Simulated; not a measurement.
## A sublattice moved along a line in Ga₂O₃

All numbers below come from DFT r2SCAN, scalar-relativistic, plane waves, PAW. Cutoff 500 eV, Γ-centred 6×6×6 k-points, Gaussian smearing of 0.05 eV. No spin polarisation. Energies are free energies at this smearing, counted from the undisturbed cell; pressure is positive in compression.

The starting cell (relaxed at this level; this form isn't the usual structure):

```
CELL_PARAMETERS angstrom
2.49230 1.43893 4.48067
-2.49230 1.43893 4.48067
0.00000 -2.87786 4.48067
ATOMIC_POSITIONS crystal
Ga 0.35540 0.35540 0.35540
Ga 0.14460 0.14460 0.14460
Ga 0.64460 0.64460 0.64460
Ga 0.85540 0.85540 0.85540
O 0.55363 0.94637 0.25000
O 0.25000 0.55363 0.94637
O 0.94637 0.25000 0.55363
O 0.44637 0.05363 0.75000
O 0.75000 0.44637 0.05363
O 0.05363 0.75000 0.44637
```

Every Ga atom is moved by x along the Cartesian unit vector (0.577, 0.577, 0.577); the cell and all other atoms stay fixed.

```
  x (Å)  ΔE (meV/cell) force along x on the moved atoms (eV/Å) pressure (GPa) gap on the mesh (eV)
-0.2000          792.3                                     8.44             5.4                  3.47
-0.1000          188.5                                        ?             1.3                     ?
 0.0000            0.0                                     0.00             0.0                  3.55
 0.0500           46.5                                    -1.87             0.3                  3.55
 0.0750          105.2                                    -2.83             0.7                  3.54
 0.1250          297.3                                    -4.88             2.1                  3.52
 0.1500          433.0                                    -5.99             3.0                  3.51
 0.1750              ?                                        ?             4.1                  3.49
```

By symmetry 0.2000 repeats -0.2000, -0.1500 repeats 0.1500, 0.1000 repeats -0.1000, -0.0500 repeats 0.0500 in energy, with the opposite slope along the path.

Question: Give the withheld values.

Answer: force along x on the moved atoms (eV/Å) at x (Å) = -0.1000: 3.83; gap on the mesh (eV) at x (Å) = -0.1000: 3.53; ΔE (meV/cell) at x (Å) = 0.1750: 597.4; force along x on the moved atoms (eV/Å) at x (Å) = 0.1750: -7.17.

Timing: 8 of the runs behind this (r2SCAN single point; inputs of 10 atoms) needed 8.3 to 61 s of wall time each (median 47 s), on 2 threads of virtual AMD Turin (Zen 5). Launch command: `dft run input.yaml --threads 2 --pin off --max-ram 5120MiB --backend cpu --events-out ev --progress --plain --runs-dir out`. The hosts were shared, and the program was a development build.
